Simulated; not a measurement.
**CoGe: a prediction, then the measurements**

All numbers below come from DFT PBE, scalar-relativistic, plane waves, PAW.

Cutoff 420 eV; k points 8×8×8 on the computed 8-atom cell (Γ-centred); Gaussian smearing, width 0.10 eV; no spin polarisation.

Relaxed structure, symmetry kept:

```cif
data_structure
_symmetry_space_group_name_H-M 'P 1'
_symmetry_Int_Tables_number 1
_cell_length_a 4.6353
_cell_length_b 4.6353
_cell_length_c 4.6353
_cell_angle_alpha 90.000
_cell_angle_beta 90.000
_cell_angle_gamma 90.000
_cell_volume 99.60
loop_
_atom_site_label
_atom_site_type_symbol
_atom_site_fract_x
_atom_site_fract_y
_atom_site_fract_z
_atom_site_occupancy
Co1 Co 0.13579 0.13579 0.13579 1
Co2 Co 0.36421 0.86421 0.63579 1
Co3 Co 0.63579 0.36421 0.86421 1
Co4 Co 0.86421 0.63579 0.36421 1
Ge1 Ge 0.83942 0.83942 0.83942 1
Ge2 Ge 0.66058 0.16058 0.33942 1
Ge3 Ge 0.33942 0.66058 0.16058 1
Ge4 Ge 0.16058 0.33942 0.66058 1
```

* Space group: P2_13 (No. 198)
* Volume per atom: 84.0 bohr³
* Formation energy from the elements' standard states (uncorrected): -0.194 eV/atom
* Kohn–Sham band gap: none (metal)
* Density of states at the Fermi level: 0.58 states/eV per cell
* Löwdin character within 0.5 eV of the Fermi level: Co 3d 87 %, Ge 4p 9 %
* Bulk modulus: 151 GPa
* Its pressure derivative: 6.4
* Bader charges (e): Co (4 in the cell) -0.11, Ge (4 in the cell) 0.11

A ferromagnetic start lost its moments in a first run, so spin was left out; other magnetic orders weren't tried.

**The experiment to reproduce.**

From “Possible quadrupole-order-driven commensurate-incommensurate phase transition in B20 CoGe”, 2022, arxiv:2204.08638, for a powder of CoGe: lattice constant a 4.631 Å.

Measured lattice constant a of CoGe: 4.631 Å (powder; quoted in the paper above). This calculation gives 4.635 Å (+0.1 %). 2 values of this kind are on record (4.631 to 4.637 Å); this one was drawn at random. The calculation is for 0 K without zero-point motion.

Run times: 11 of the runs behind this (inputs of 2 to 8 atoms) took 1.4 s to 2.1 min of wall time each (median 93 s), on 1 to 2 threads of Arm Neoverse V2 (where recorded). Of these: PBE relaxation (7 runs), 39 s to 1.7 min each on 2 threads; PBE cell relaxation, 97 s on 2 threads; PBE single point, 2.1 min on 2 threads. Launch command of the longest: `dft run input.yaml --threads 2 --pin off --max-ram 5120MiB --backend cpu --events-out ev --progress --plain --runs-dir out`. Each time covers all that its run computed. Some hosts were shared, so the times are rough. The program was a development build.
